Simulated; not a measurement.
Input and command of a calculation (plane waves; scalar-relativistic PAW potentials unless the input names others):

```yaml
crystal:
  lattice:
    - [7.6093394757, -2.755026801, 0.0]
    - [7.6093394757, 2.755026801, 0.0]
    - [0.0, 0.0, 5.3395097732]
  atoms:
    - { symbol: Si, position: [0.6783378688, 0.3216621312, 0.2971346808] }
    - { symbol: Si, position: [0.3216621312, 0.6783378688, 0.7971346808] }
    - { symbol: Bi, position: [0.6137867806, 0.0560506281, 0.7487643586] }
    - { symbol: Bi, position: [0.3862132194, 0.9439493719, 0.2487643586] }
    - { symbol: Bi, position: [0.0560506281, 0.6137867806, 0.2487643586] }
    - { symbol: Bi, position: [0.9439493719, 0.3862132194, 0.7487643586] }
    - { symbol: O, position: [0.2591057333, 0.2425463352, 0.5177553414] }
    - { symbol: O, position: [0.7408942667, 0.7574536648, 0.0177553414] }
    - { symbol: O, position: [0.2425463352, 0.2591057333, 0.0177553414] }
    - { symbol: O, position: [0.7574536648, 0.7408942667, 0.5177553414] }
    - { symbol: O, position: [0.7330710499, 0.0836441907, 0.3228857681] }
    - { symbol: O, position: [0.2669289501, 0.9163558093, 0.8228857681] }
    - { symbol: O, position: [0.4654693851, 0.5345306149, 0.522052403] }
    - { symbol: O, position: [0.5345306149, 0.4654693851, 0.022052403] }
    - { symbol: O, position: [0.9163558093, 0.2669289501, 0.3228857681] }
    - { symbol: O, position: [0.0836441907, 0.7330710499, 0.8228857681] }
basis:
  ecutwfc: 30
kpoints:
  mp_grid: { grid: [6, 6, 4] }
hamiltonian:
  xc: pbe
  dispersion: d3bj
scf:
  occupations: { method: gaussian, width: 0.02 }
  max_iter: 100
output:
  forces: true
  eigenvalues: true
  stress: true
```

```bash
dft run input.yaml --threads 4 --pin off --max-ram 10240MiB --backend cpu --events-out ev --progress --plain --runs-dir out
```

Abridged log:
```
Basis set: ecut = 30 eV, 89 PW (Γ), exchange–correlation on 30×30×20 points (8 copies of the dense FFT grid, shifted against one another)
Bands: 76, of which v1, the nominal top of the filled ones, is band 64 counted from 1 (63 counted from 0)
Symmetry: 4 space group operations
k-points: 39 of 144 (time reversal used)
SCF iter   1: F=—  HF=-54373.907493 eV  |F-HF|=—  |Δ(HF+E_count)|=         —  Δρ=1.06e0  dr2=3.14e3  ethr=1.77e-3  ⟨swp⟩=1.0  Hψ=3273  notcnv=0
SCF iter   2: F=—  HF=-52482.317190 eV  |F-HF|=—  |Δ(HF+E_count)|=    1.89e3  Δρ=1.43e-1  dr2=1.03e2  ethr=1.77e-3  ⟨swp⟩=1.4  Hψ=4262  notcnv=0  defer=14
SCF iter   3: F=—  HF=-52412.687520 eV  |F-HF|=—  |Δ(HF+E_count)|=    6.96e1  Δρ=3.37e-2  dr2=8.51e0  ethr=1.77e-3  ⟨swp⟩=1.3  Hψ=3567  notcnv=0  defer=7
SCF iter   4: F=—  HF=-52408.066728 eV  |F-HF|=—  |Δ(HF+E_count)|=    4.62e0  Δρ=9.51e-3  dr2=9.44e-1  ethr=1.77e-3  ⟨swp⟩=1.1  Hψ=3335  notcnv=0  defer=6
SCF iter   5: F=—  HF=-52407.661104 eV  |F-HF|=—  |Δ(HF+E_count)|=   4.06e-1  Δρ=2.55e-3  dr2=1.03e-1  ethr=7.38e-4  ⟨swp⟩=1.8  Hψ=3281  notcnv=0  defer=6
SCF iter   6: F=—  HF=-52407.617410 eV  |F-HF|=—  |Δ(HF+E_count)|=   4.37e-2  Δρ=7.45e-4  dr2=8.81e-3  ethr=8.06e-5  ⟨swp⟩=1.9  Hψ=3799  notcnv=0  defer=10
SCF iter   7: F=—  HF=-52407.613930 eV  |F-HF|=—  |Δ(HF+E_count)|=   3.48e-3  Δρ=2.11e-4  dr2=3.19e-4  ethr=6.89e-6  ⟨swp⟩=1.8  Hψ=3938  notcnv=0  defer=10
SCF iter   8: F=—  HF=-52407.613806 eV  |F-HF|=—  |Δ(HF+E_count)|=   1.23e-4  Δρ=5.98e-5  dr2=2.10e-5  ethr=2.49e-7  ⟨swp⟩=2.0  Hψ=3842  notcnv=0  defer=10
SCF iter   9: F=—  HF=-52407.315010 eV  |F-HF|=—  |Δ(HF+E_count)|=   2.99e-1  Δρ=1.11e-4  dr2=3.95e-5  ethr=1.64e-8  ⟨swp⟩=3.5  Hψ=6867  notcnv=0  defer=106
SCF iter  10: F=—  HF=-52407.315001 eV  |F-HF|=—  |Δ(HF+E_count)|=   8.85e-6  Δρ=6.88e-5  dr2=1.64e-5  ethr=1.64e-8  ⟨swp⟩=1.1  Hψ=2824  notcnv=0  defer=89
SCF iter  11: F=—  HF=-52407.314995 eV  |F-HF|=—  |Δ(HF+E_count)|=   6.12e-6  Δρ=1.13e-5  dr2=4.70e-7  ethr=1.28e-8  ⟨swp⟩=2.0  Hψ=3590  notcnv=0  defer=89
SCF iter  12: F=-52407.314995 eV  HF=-52407.314995 eV  |F-HF|=3.59e-9  |Δ(HF+E_count)|=   1.71e-7  Δρ=1.20e-6  dr2=5.85e-9  ethr=7.81e-11  ⟨swp⟩=4.4  Hψ=8699  notcnv=0
SCF 1 converged in 12 iterations: F = -52407.314995 eV  dr2 = 5.85e-9
SCF converged after 12 iterations
Free energy (F): -52407.314995 eV
Harris-Foulkes:  -52407.314995 eV  (|F-HF|=3.59e-9)
Internal energy: -52407.313277 eV  (E = F + TS)
E sigma→0 (E₀):  -52407.314136 eV
Entropy (-TS):   -0.001718 eV (-0.107 meV/atom)
Fermi energy:    30.700908 eV
  E_disp       = -3.774732  (pairwise vdW)
--- Forces (eV/Å), atoms counted from 1 ---
  atom   1  Si     0.00000000     3.00143588    -1.74092656
  atom   2  Si     0.00000000    -3.00143588    -1.74092656
  atom   3  Bi   119.75330694    62.44450879    31.18159194
  atom   4  Bi  -119.75330694   -62.44450879    31.18159194
  atom   5  Bi   119.75330694   -62.44450879    31.18159194
  atom   6  Bi  -119.75330694    62.44450879    31.18159194
  atom   7  O     45.45725506     1.14453404   -12.21058020
  atom   8  O    -45.45725506    -1.14453404   -12.21058020
  atom   9  O     45.45725506    -1.14453404   -12.21058020
  atom  10  O    -45.45725506     1.14453404   -12.21058020
  atom  11  O    -34.23017795    -3.33924251   -13.67173026
  atom  12  O     34.23017795     3.33924251   -13.67173026
  atom  13  O      0.00000000    11.50094122    -8.86230390
  atom  14  O      0.00000000   -11.50094122    -8.86230390
  atom  15  O     34.23017795    -3.33924251   -13.67173026
  atom  16  O    -34.23017795     3.33924251   -13.67173026
--- Stress (GPa, compression-positive) ---
     -962.347419       0.000000       0.000000
        0.000000    -840.568855       0.000000
        0.000000       0.000000    -847.124658
  P = ⅓ Tr σ = -883.3470 GPa (-8833.470 kbar)
```

Question: What is wrong with this input?

Answer: The fault is a cutoff far too low (basis.ecutwfc: 420 → 30, the first being the value of the sound run). Setting it back cures it. The log, from which this was withheld above, says: «Warning: basis.ecutwfc = 30 eV is below the records' recommended 420 eV, and the density's cutoff is lower with it unless basis.ecutrho_ratio is high enough to keep the records' density cutoff: compare with a run at a higher cutoff» The run converged all the same, with an energy at zero smearing 258.3 eV/atom above the reference's, pressure -883.35 GPa, largest force 138.609 eV/Å, no gap on the mesh, so convergence alone doesn't show that an input is right. A reference run on usual settings, whose relaxation ended at this geometry, converged, and the end of its own relaxation has pressure -0.01 GPa, largest force 0.004 eV/Å, gap on the mesh 2.79 eV.

The run took 1.9 s on 4 threads of Arm Neoverse V1, with other jobs on the host, peak memory 0.33 GiB.